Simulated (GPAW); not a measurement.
Runs of GPAW 26.7.0 on Si. It takes space group Fd-3m (No. 227, cubic). The conventional cell has a = 5.444 Å, b = 5.444 Å, c = 5.444 Å, α = 90.00°, β = 90.00°, γ = 90.00°. Around Si (site symmetry -43m) lie 4 Si at 2.36 Å. 

```csv
task,level,potentials or basis,cell,k mesh,cutoff (eV),smearing,maxiter,optimizer,fmax,max steps,convergence,gap on the mesh (eV),pressure (GPa),relaxed volume (Å³/atom)
relaxation of cell and atoms,RPBE,"the program's PAW data sets (release 1.2.1) made for this functional, pw",relaxed,8 × 8 × 8,600,fermi-dirac 0.05 eV,150,BFGS,0.02 eV/Å,60,density=1e-05 forces=0.0001,0.74,0.1,20.86
relaxation of cell and atoms,revPBE,"the program's PAW data sets (release 1.2.1) made for this functional, pw",relaxed,8 × 8 × 8,600,fermi-dirac 0.05 eV,150,BFGS,0.02 eV/Å,60,density=1e-05 forces=0.0001,(b),0.1,20.77
relaxation of cell and atoms,PBE,"GPAW PAW data sets (gpaw-data 1.2.1), pw",relaxed,8 × 8 × 8,600,fermi-dirac 0.05 eV,150,BFGS,0.02 eV/Å,60,density=1e-05 forces=0.0001,0.65,0.0,20.51
dielectric tensor,LDA,"the program's PAW data sets (release 1.2.1) made for this functional, pw",as given,7 × 7 × 7,450,fermi-dirac 0.001 eV,150,-,-,-,-,0.48,-,-
single point,LDA,"the program's PAW data sets (release 1.2.1) made for this functional, pw",as given,7 × 7 × 7,450,fermi-dirac 0.05 eV,120,-,-,-,default,0.48,-1.9,-
relaxation of the atoms,PBE,"GPAW PAW data sets (gpaw-data 1.2.1), pw",atoms relaxed,8 × 8 × 8,600,fermi-dirac 0.05 eV,150,BFGS,0.02 eV/Å,60,density=1e-05 forces=0.0001,0.62,-,-
relaxation of the atoms,PBE,"GPAW PAW data sets (gpaw-data 1.2.1), pw",atoms relaxed from: strain = -0.02,8 × 8 × 8,600,fermi-dirac 0.05 eV,150,BFGS,0.02 eV/Å,60,density=1e-05 forces=0.0001,0.37,-,-
relaxation of cell and atoms,PBEsol,"PAW data sets generated in the run's folder for this functional, pw",relaxed,8 × 8 × 8,600,fermi-dirac 0.05 eV,150,BFGS,0.02 eV/Å,60,density=1e-05 forces=0.0001,0.52,0.0,(a)
relaxation of the atoms,PBE,"GPAW PAW data sets (gpaw-data 1.2.1), pw",atoms relaxed from: strain = -0.04,8 × 8 × 8,600,fermi-dirac 0.05 eV,150,BFGS,0.02 eV/Å,60,density=1e-05 forces=0.0001,0.12,-,-
relaxation of cell and atoms,LDA,"the program's PAW data sets (release 1.2.1) made for this functional, pw",relaxed,8 × 8 × 8,600,fermi-dirac 0.05 eV,150,BFGS,0.02 eV/Å,60,density=1e-05 forces=0.0001,0.50,0.0,19.75
```

Alike in all rows: no spin polarisation.

Fill in the values left out.

(a) 20.11; (b) 0.72.

Caveats: the real-space grid changes only in steps as the cell moves (some runs); the density grid can change from cell to cell, which puts small steps into energies and stress (some runs); the relaxation stopped at its first step, so nothing moved (some runs); an odd mesh through Γ misses points on the zone boundary, where band edges often lie (some runs); the gap is small at this level, which inflates the dielectric constant (some runs); the long-wavelength limit can be off by a per cent or two (some runs); the cutoff is short for stress and forces, so pressures can be off by a GPa or more (some runs).

Time and hardware: 10 timed runs behind this (inputs of 2 atoms) needed 3.2 s to 2.5 min of wall time each (median 24 s), on one thread of Arm Neoverse V1 or Arm Neoverse V2. For example: LDA single point, 3.2 s; PBE relaxation (3 runs), 10 to 18 s each; PBEsol cell relaxation, 24 s; PBE cell relaxation, 25 s; revPBE cell relaxation, 25 s; RPBE cell relaxation, 26 s. The times give a sense of scale, and aren't a controlled comparison. The hosts were shared with other jobs.
